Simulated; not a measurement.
A crystal relaxed with r2SCAN has space group I4/mmm (No. 139) and a = 4.132 Å, c = 13.671 Å.

```csv
atom,site,x,y,z
Xx,4e,0.0000,0.0000,0.3539
Zn,2a,0.0000,0.0000,0.0000
F,4e,0.0000,0.0000,0.1469
F,4c,0.0000,0.5000,0.0000
```

The r2SCAN gap is indirect, 5.16 eV (X to Γ), below the direct gap of 6.42 eV at Γ. With HSE06 the valence top lies at X and the conduction bottom at Γ, 6.79 eV higher; the smallest vertical gap, at Γ, is 7.95 eV. The PBE0 gap is indirect, 7.55 eV (X to Γ), below the direct gap of 8.71 eV at Γ. Meshes: r2SCAN 8×8×8, HSE06 6×6×6, PBE0 6×6×6.

Question: Which element is Xx?
A. Na
B. Rb
C. Li
D. K

Answer: B. Xx is Rb: Rb2ZnF4 (I4/mmm) from a database structure. Rb is surrounded by 9 F at 2.83–2.92 Å; Zn is surrounded by 6 F at 2.01–2.07 Å; F is surrounded by 1 Zn at 2.01 Å and 5 Rb at 2.83–2.92 Å; F is surrounded by 2 Zn at 2.07 Å and 4 Rb at 2.87 Å.

Calculated for a static, non-magnetic cell.

The runs are scalar-relativistic, without spin-orbit coupling.

Run times: 6 timed runs behind this (inputs of 7 atoms) took 2.8 s to 3.2 min of wall time each (median 23 s), on 4 threads of Intel Xeon 6975P-C (Granite Rapids). The hosts were shared, so the times are rough. The program was a development build.
